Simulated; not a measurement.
# PtSe2 (Sudovikovite) under changes of volume

One of the cells (20.265 Å³/atom); the others are scaled copies at fixed shape and fractional positions:

```
CELL_PARAMETERS angstrom
3.72400 0.00000 0.00000
-1.86200 3.22508 0.00000
0.00000 0.00000 5.06200
ATOMIC_POSITIONS crystal
Pt 0.00000 0.00000 0.00000
Se 0.66667 0.33333 0.75000
Se 0.33333 0.66667 0.25000
```

```yaml
Program: an electronic-structure code
Functional: r2SCAN
Potentials_or_basis: all-electron LAPW, scalar-relativistic
Cutoff: 292 eV (chosen from the basis error)
Basis_error_allowed: 0.002 eV/atom
k_mesh: 8 × 8 × 5
Occupations: fermi-dirac, width 0.05 eV
Spin: no spin polarisation
```

```tsv
volume (Å³/atom)	energy over the lowest point (meV/atom)	pressure (GPa)	largest force (eV/Å)
19.049	85.92	15.3	1.238
19.455	52.07	11.5	0.924
19.860	27.51	8.0	0.637
20.265	?	?	?
20.671	2.31	2.2	0.131
21.076	0.00	-0.3	0.090
21.481	3.57	-2.5	0.293
```

Problem. What does the run at 20.265 Å³/atom give?

Solution. Energy over the lowest point 11.21 meV/atom; pressure 4.9 GPa; largest force 0.373 eV/Å.

Worked out: A Birch-Murnaghan fit of order 3 (a polynomial in V^(-2/3)) to the other rows has its minimum at 21.03 Å³/atom with B0 = V·E''(V) = 123 GPa and B' = 4.8 at fixed shape and positions, which overstates the stiffness. It gives 11.24 meV/atom at 20.265 Å³/atom, against the run's 11.21, and -dE/dV = 4.9 GPa, against 4.9.

Energies are extrapolated to zero smearing.

Caveats: forces of over 1 eV/Å show positions far from the minimum, so gaps and moduli don't describe the material at rest (some runs).

Timing: 7 timed runs behind this (r2SCAN single point; inputs of 3 atoms) needed 16 to 18 s of wall time each (median 17 s), on 2 threads of Intel Xeon Platinum 8375C (Ice Lake). Launch command: `dft run input.yaml --threads 2 --pin off --max-ram 6144MiB --backend cpu --events-out ev --progress --plain --runs-dir out`. The hosts were shared, so the times are rough. The program was a development build.
